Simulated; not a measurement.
**ScPt at several levels of theory**

One geometry, relaxed with PBE, and single points on it; plane waves with PAW potentials, scalar-relativistic unless the row names spin-orbit coupling. No spin polarisation. Meshes are on the primitive cell of 2 atoms. Gaps are the least over mesh and band path; pressure is positive in compression. Smearing is Gaussian, 0.10 eV.

```cif
data_structure
_symmetry_space_group_name_H-M 'Pm-3m'
_symmetry_Int_Tables_number 221
_cell_length_a 3.3034
_cell_length_b 3.3034
_cell_length_c 3.3034
_cell_angle_alpha 90.000
_cell_angle_beta 90.000
_cell_angle_gamma 90.000
_cell_volume 36.05
loop_
_atom_site_label
_atom_site_type_symbol
_atom_site_symmetry_multiplicity
_atom_site_Wyckoff_symbol
_atom_site_fract_x
_atom_site_fract_y
_atom_site_fract_z
_atom_site_occupancy
Sc1 Sc 1 b 0.50000 0.50000 0.50000 1
Pt1 Pt 1 a 0.00000 0.00000 0.00000 1
```

| level | cutoff (eV) | k mesh | gap (eV) | pressure (GPa) | rough cost with bands (core-min) |
| --- | --- | --- | --- | --- | --- |
| PBE | 420 | 14×14×14 | 0 | 0.0 | 0.29 |

**Question.** What do r2SCAN, PBE with spin-orbit coupling, PBEsol give on the same cell?

**Answer.**
```csv
level,cutoff (eV),k mesh,gap (eV),pressure (GPa),rough cost with bands (core-min)
r2SCAN,500,14×14×14,0,-2.5,0.5
PBE with spin-orbit coupling,420,14×14×14,0,-0.3,0.7
PBEsol,420,14×14×14,0,-5.5,0.3
```

Spin-orbit coupling is left out except in a row that names it, which matters for the bands of heavy elements.